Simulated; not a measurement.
# Cs2NaInF6 (Fm-3m): equation of state

How stiff is Cs2NaInF6 in PBE, and what volume does it want? The cell is scaled to several volumes.

All numbers are computed with an electronic-structure code; they aren't measurements. Logs are shortened: lines on timing, memory, paths and dates and some standing lists are left out, and cuts for length are marked.

## 1. The crystal as given

It takes space group Fm-3m (No. 225, cubic). The conventional cell has a = 8.905 Å, b = 8.905 Å, c = 8.905 Å, α = 90.00°, β = 90.00°, γ = 90.00°. Around Cs (site symmetry -43m) lie 12 F at 3.15 Å. Around In (site symmetry m-3m) lie 6 F at 2.04 Å. Na (site symmetry m-3m) has 6 F at 2.41 Å as nearest neighbours. F (site symmetry 4mm) has 1 In at 2.04 Å as nearest neighbours.

## 2. Single point, PBE, 16.59 Å³/atom (volume scaled by 0.94)

File input.yaml:

```yaml
crystal:
  lattice:
    - [0.0, 4.3616071491, 4.3616071491]
    - [4.3616071491, 0.0, 4.3616071491]
    - [4.3616071491, 4.3616071491, 0.0]
  atoms:
    - { symbol: Cs, position: [0.75, 0.75, 0.75] }
    - { symbol: Cs, position: [0.25, 0.25, 0.25] }
    - { symbol: In, position: [0.0, 0.0, 0.0] }
    - { symbol: Na, position: [0.5, 0.5, 0.5] }
    - { symbol: F, position: [0.771, 0.771, 0.229] }
    - { symbol: F, position: [0.229, 0.229, 0.771] }
    - { symbol: F, position: [0.771, 0.229, 0.771] }
    - { symbol: F, position: [0.229, 0.771, 0.771] }
    - { symbol: F, position: [0.229, 0.771, 0.229] }
    - { symbol: F, position: [0.771, 0.229, 0.229] }
hamiltonian:
  xc: pbe
  pseudopotentials: { kind: paw }
kpoints:
  mp_grid: { grid: [5, 5, 5] }
scf:
  occupations: { method: fermi_dirac, width: 0.05 }
output:
  forces: true
  stress: true
  eigenvalues: true
  write_density: true
  write_potential: true
  elf: true
  volumetric_format: npy
```

Potentials or basis: built-in PAW.

Started as:

```sh
$ dft run input.yaml --threads 4 --pin off --max-ram 10240MiB --backend cpu --events-out ev --progress --plain --runs-dir out
```

The program printed:

```text
Warning: RAYON_NUM_THREADS=4 ignored (pool sized by the plan → 4); use --threads N
Engine: dft, aarch64-unknown-linux-gnu
Pseudopotentials: kind: paw
Pseudopotential: Cs, paw, valence charge 9, recommended cutoff 420 eV (normal), Cs.paw
Pseudopotential: In, paw, valence charge 13, recommended cutoff 420 eV (normal), In.paw
Pseudopotential: Na, paw, valence charge 9, recommended cutoff 420 eV (normal), Na.paw
Pseudopotential: F, paw, valence charge 7, recommended cutoff 420 eV (normal), F.paw
Functional definition: PBE
  parameter kappa = 0.804
  parameter beta = 0.06672455060314922
  exchange = pbe_x(kappa = kappa, mu = beta*pi^2/3)
  correlation = pbe_c(beta = beta)
Crystal: 10 atoms, lattice volume = 165.947 Å³
Basis set: ecut = 420 eV, 3287 PW (Γ), exchange–correlation on 90×90×90 points (8 copies of the dense FFT grid, shifted against one another)
Bands: 51, of which v1, the nominal top of the filled ones, is band 41 counted from 1 (40 counted from 0)
Symmetry: 48 space group operations
Space group: Fm-3m (ITA 225), of the structure as read, at distance tolerance 5.5e-5 Å
k-points: 10 of 125
Non-local potential: Cs, projectors of the file, l = 0: 3, l = 1: 2, l = 2: 2, l = 3: 2
Non-local potential: In, projectors of the file, l = 0: 2, l = 1: 2, l = 2: 2, l = 3: 2
Non-local potential: Na, projectors of the file, l = 0: 3, l = 1: 2, l = 2: 1
Non-local potential: F, projectors of the file, l = 0: 2, l = 1: 2, l = 2: 1
PAW form: soft (Blöchl's): semilocal exchange-correlation on the pseudo side does not see the compensation charge
PAW one-centre angular grid: Cs, 194 points (default); XC on 64 Gauss nodes
PAW one-centre angular grid: In, 590 points (default); XC on 64 Gauss nodes
PAW one-centre angular grid: Na, 110 points (default); XC on 64 Gauss nodes
PAW one-centre angular grid: F, 110 points (default); XC on 64 Gauss nodes
Initial density: superposition of atomic densities (neutral atoms: chi_scale 0, normalization atom), corrected by the library's trained network
Initial wavefunctions: pseudopotential atomic-orbital guess
Functional: x = pbe(κ = 0.804, μ = 0.2195149727645171), c = pbe(β = 0.06672455060314922)
SCF iter   1: F=—  HF=-23285.885080 eV  |F-HF|=—  |Δ(HF+E_count)|=         —  Δρ=5.61e-4  dr2=1.59e-4  ethr=1.77e-3  ⟨swp⟩=7.7  Hψ=2392  notcnv=0  defer=15
preconditioner: auto → Resta (q_TF=auto, 2.426 Å⁻¹)  ε∞=3.1  [insulator: Δε(μ)=6.357 eV  Ē_g=17.713 eV  σ=0.050 eV  W_gap=1.00  n_scr=50 (ndim 8)  ℏωp=25.8 eV  f_vac=0.036  D(μ)=0.00/eV (n_scr^D=0)  ε∞_Penn≈3.1]
SCF iter   2: F=—  HF=-23285.885864 eV  |F-HF|=—  |Δ(HF+E_count)|=   7.84e-4  Δρ=3.64e-4  dr2=1.14e-4  ethr=1.94e-7  ⟨swp⟩=2.2  Hψ=1008  notcnv=0  defer=29
SCF iter   3: F=—  HF=-23285.886027 eV  |F-HF|=—  |Δ(HF+E_count)|=   1.63e-4  Δρ=1.63e-4  dr2=1.04e-5  ethr=1.39e-7  ⟨swp⟩=2.0  Hψ=671  notcnv=0  defer=29
SCF iter   4: F=—  HF=-23285.885993 eV  |F-HF|=—  |Δ(HF+E_count)|=   3.36e-5  Δρ=6.87e-5  dr2=2.67e-6  ethr=1.27e-8  ⟨swp⟩=2.0  Hψ=878  notcnv=0  defer=29
SCF iter   5: F=—  HF=-23285.886003 eV  |F-HF|=—  |Δ(HF+E_count)|=   9.36e-6  Δρ=2.36e-5  dr2=5.48e-7  ethr=3.26e-9  ⟨swp⟩=2.1  Hψ=788  notcnv=0  defer=29
SCF iter   6: F=-23285.886003 eV  HF=-23285.886003 eV  |F-HF|=1.50e-8  |Δ(HF+E_count)|=   1.56e-7  Δρ=4.47e-6  dr2=2.71e-8  ethr=1.22e-10  ⟨swp⟩=12.9  Hψ=3645  notcnv=0
SCF 1 converged in 6 iterations: F = -23285.886003 eV  dr2 = 2.71e-8
SCF converged after 6 iterations
Free energy (F): -23285.886003 eV
Harris-Foulkes:  -23285.886003 eV  (|F-HF|=1.50e-8)
Internal energy: -23285.886003 eV  (E = F + TS)
E sigma→0 (E₀):  -23285.886003 eV
Fermi energy:    6.544966 eV
--- Per-component energies (eV) ---
  E_band       = -434.497741
  E_kinetic    = 1905.770288
  E_local      = -6955.195140  (includes V_loc(G=0)·N_el)
  E_nonlocal   = 991.356860
  E_hartree    = 2720.853845
  E_xc         = -1086.665477
  E_vxc        = -1023.024340  (∫ρ·V_xc dr)
  E_paw        = -15764.586828  (= ΣΔE_a)
  E_vpaw       = -795.113900  (= ΣTr[D̂ρ^β])
  E_aug_tail   = 0.012658  (compensation charges beyond the density's cutoff)
  E_ewald      = -5097.432208
  E_smearing   = -0.000000  (= −TS)
  E_closure    = 0.000000  (closes the sum)
  Σ components = -23285.886003   (vs F -23285.886003, Δ=0.00e0)
--- Forces (eV/Å), atoms counted from 1 ---
  atom   1  Cs    -0.00000000    -0.00000000     0.00000000
  atom   2  Cs     0.00000000    -0.00000000     0.00000000
  atom   3  In     0.00000000    -0.00000000    -0.00000000
  atom   4  Na     0.00000000     0.00000000     0.00000000
  atom   5  F     -0.00000000     0.00000000    -1.95664701
  atom   6  F     -0.00000000     0.00000000     1.95664701
  atom   7  F      0.00000000    -1.95664701    -0.00000000
  atom   8  F     -1.95664701    -0.00000000     0.00000000
  atom   9  F     -0.00000000     1.95664701    -0.00000000
  atom  10  F      1.95664701     0.00000000     0.00000000
  max |Σ_I F_I| component: 1.33e-15 eV/Å
--- Stress (GPa, compression-positive) ---
       10.676320      -0.000000       0.000000
       -0.000000      10.676320       0.000000
       -0.000000       0.000000      10.676320
  P = ⅓ Tr σ = 10.6763 GPa (106.763 kbar)
--- Band table (eV; the first three rows and the last of 10) ---
  k-point 0: bands = ["-44.1324", "-16.8997", "-16.5247", "-16.5247", "-16.5247", "-16.4625", "-16.4625", "-15.9027", "-15.9027", "-15.9027", "-13.7242", "-13.7093", "-6.7681", "-6.7681", "-6.7681", "-6.6633", "-6.6633", "-1.3769", "-1.3769", "-1.3769", "-0.9745", "-0.9745", "-0.9745", "-0.8884", "1.2927", "1.2927", "1.2927", "2.5288", "2.5288", "2.5288", "2.8912", "2.8912", "2.8912", "2.9707", "2.9707", "2.9707", "3.0450", "3.0450", "3.0450", "3.2548", "3.2548", "9.6118", "11.7856", "11.7856", "12.1202", "12.1202", "12.1202", "14.4227", "14.6521", "14.6521", "14.6521"]
  k-point 1: bands = ["-44.1324", "-16.8930", "-16.5635", "-16.5635", "-16.5034", "-16.4157", "-16.4157", "-15.9249", "-15.9115", "-15.9115", "-13.7360", "-13.7216", "-6.7662", "-6.7662", "-6.7622", "-6.6659", "-6.6659", "-1.2998", "-1.2998", "-1.2089", "-0.9553", "-0.9553", "-0.8383", "-0.8011", "1.1197", "1.2850", "1.2850", "2.4721", "2.4721", "2.5609", "2.6135", "2.7331", "2.7950", "2.7950", "2.9286", "2.9286", "3.0099", "3.0316", "3.0316", "3.2290", "3.2290", "10.0678", "12.1240", "12.1240", "12.2393", "12.4613", "12.4613", "14.5440", "14.6242", "14.6242", "14.6734"]
  k-point 2: bands = ["-44.1324", "-16.8823", "-16.5971", "-16.5971", "-16.4641", "-16.3680", "-16.3680", "-15.9657", "-15.9268", "-15.9268", "-13.7525", "-13.7439", "-6.7634", "-6.7634", "-6.7531", "-6.6700", "-6.6700", "-1.1231", "-1.1231", "-0.9702", "-0.9702", "-0.8159", "-0.6771", "-0.5858", "0.7622", "1.2630", "1.2630", "2.1444", "2.3490", "2.4348", "2.4348", "2.5630", "2.5630", "2.6270", "2.9126", "2.9126", "2.9385", "2.9576", "2.9576", "3.2216", "3.2216", "10.9840", "12.2367", "12.9594", "12.9594", "13.2037", "13.2037", "14.3129", "14.3129", "14.5996", "14.5996"]
  k-point 9: bands = ["-44.1324", "-16.8243", "-16.5839", "-16.5392", "-16.5252", "-16.4706", "-16.3832", "-15.9410", "-15.9163", "-15.9049", "-13.7631", "-13.7573", "-6.7597", "-6.7569", "-6.7539", "-6.6878", "-6.6680", "-1.0920", "-1.0024", "-0.9783", "-0.7894", "-0.5861", "-0.5840", "-0.5480", "0.9075", "1.0763", "1.1636", "2.0211", "2.1017", "2.4232", "2.4518", "2.5081", "2.5209", "2.6375", "2.7255", "2.7633", "2.8434", "2.9251", "3.0000", "3.0060", "3.2096", "11.4679", "12.5587", "12.8505", "13.1665", "13.3721", "13.9629", "14.0039", "14.4190", "14.6708", "14.7381"]
```

v_z.tsv:

```text
# z_ang	v_es[eV]	v_tot[eV]
# format = dft-planar-average/11
# xc	pbe
# density_cutoff_ev	1680
# datasets	Cs=:simpson_from_first_knot:soft	In=:simpson_from_first_knot:soft	Na=:simpson_from_first_knot:soft	F=:simpson_from_first_knot:soft
# lattice	0.000000000	4.361607149	4.361607149
# lattice	4.361607149	0.000000000	4.361607149
# lattice	4.361607149	4.361607149	0.000000000
# sites	10
# site	55	6.542410724	6.542410724	6.542410724
# site	55	2.180803575	2.180803575	2.180803575
# site	49	0.000000000	0.000000000	0.000000000
# site	11	4.361607149	4.361607149	4.361607149
# site	9	4.361607149	4.361607149	6.725598224
# site	9	4.361607149	4.361607149	1.997616074
# site	9	4.361607149	6.725598224	4.361607149
# site	9	6.725598224	4.361607149	4.361607149
# site	9	4.361607149	1.997616074	4.361607149
# site	9	1.997616074	4.361607149	4.361607149
0.000000	5.010511e0	-3.165024e0
0.137072	4.984287e0	-3.263533e0
0.274144	4.876018e0	-3.588516e0
0.411216	4.759614e0	-4.042053e0
0.548288	4.534839e0	-4.692893e0
0.685360	3.840581e0	-5.889947e0
[... 37 lines left out ...]
5.894100	4.876018e0	-3.588516e0
6.031172	4.984287e0	-3.263533e0
```

Wall time 3.6 s (4 threads of Arm Neoverse N1, shared host); peak memory 0.58 GiB.

Results:

| Property | Result |
| --- | --- |
| Free energy | -23285.8860 eV |
| Pressure | 10.7 GPa |
| Largest force | 1.957 eV/Å |
| Band gap on the k mesh | 6.36 eV, direct |

Caveat: odd divisions of the mesh miss points on the zone boundary, where band edges often lie, so the gap on the mesh can be too wide; the pressure holds a Pulay correction of +0.4 GPa for the finite cutoff; spin-orbit coupling is left out, which moves the levels of the heavy elements; forces of over 1 eV/Å show positions far from the minimum, so gaps and moduli don't describe the material at rest.

(Part 1 of 2 ends here.)
